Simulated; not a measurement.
# BAsO4: the gap under strain

BAsO4, I-4, a = 4.439 Å, c = 6.742 Å. The structure is a COD entry; whether it is the stable form wasn't checked. The program: LDA, PAW, 420 eV, Γ-centred 6×6×4 mesh on 12 atoms, Gaussian smearing 0.02 eV; no spin polarisation. Series: biaxial strain in the a-b plane, c and atoms relaxed; x is the strain in per cent. The gap is sought over the whole zone.

```
x (%) gap y (eV)
 -3.0           ?
 -2.0       4.738
 -1.0       4.731
  0.0       4.722
  1.0       4.710
  2.0       4.693
  3.0       4.674
```

Fit y = E0 + c1 x + c2 x² to the other rows, give the deformation potential for this strain, and predict the missing gap.

Least squares on the rows shown. y = 4.7221 − 0.011100 x − 0.0016429 x². The deformation potential is 100 c1 = -1.11 eV per unit strain. At x = -3.0 the fit asked for gives 4.741 eV. The run gave 4.741 eV, the same to the digits shown. Note that a band edge sits at another point of the zone than in the run one row down.

Semilocal functionals give gaps under the measured ones; changes of the gap mostly carry over better.

Time and hardware: 14 of the runs behind this (inputs of 12 atoms) needed 22 s to 7.7 min of wall time each (median 3.5 min), on one thread of Arm Neoverse N1 or Arm Neoverse V1. The hosts were shared with other jobs. The program was a development build.
